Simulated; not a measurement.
A plane-wave DFT run (scalar-relativistic PAW potentials unless the input names others): input and command.

```yaml
crystal:
  lattice:
    - [2.8608205317, 0.0, 0.0]
    - [-1.4304102659, 2.4775432562, 0.0]
    - [0.0, 0.0, 5.0972700525]
  atoms:
    - { symbol: H, position: [0.33333333, 0.66666667, 0.25] }
    - { symbol: H, position: [0.66666667, 0.33333333, 0.75] }
    - { symbol: Mo, position: [0.0, 0.0, 0.0] }
    - { symbol: Mo, position: [0.0, 0.0, 0.5] }
basis:
  ecutwfc: 420
kpoints:
  mp_grid: { grid: [18, 18, 8] }
hamiltonian:
  xc: pbe
scf:
  occupations: { method: gaussian, width: 0.1 }
  mixing: { algorithm: broyden, beta: 1.5, ndim: 1, preconditioner: none }
  max_iter: 100
output:
  forces: true
  eigenvalues: true
  stress: true
```

```bash
dft run input.yaml --threads 1 --pin off --max-ram 1331MiB --backend cpu --events-out ev --progress --plain --runs-dir out
```

**Question.** Will this input run?

**Answer.** The program refuses it, because of mixing far too strong (scf.mixing: not typed → {"algorithm": "broyden", "beta": 1.5, "ndim": 1, "preconditioner": "none"}). Without that key it is accepted.

Abridged log:
```
Error: invalid value for `scf.mixing.beta`: must be finite and in (0, 1]; got 1.5
```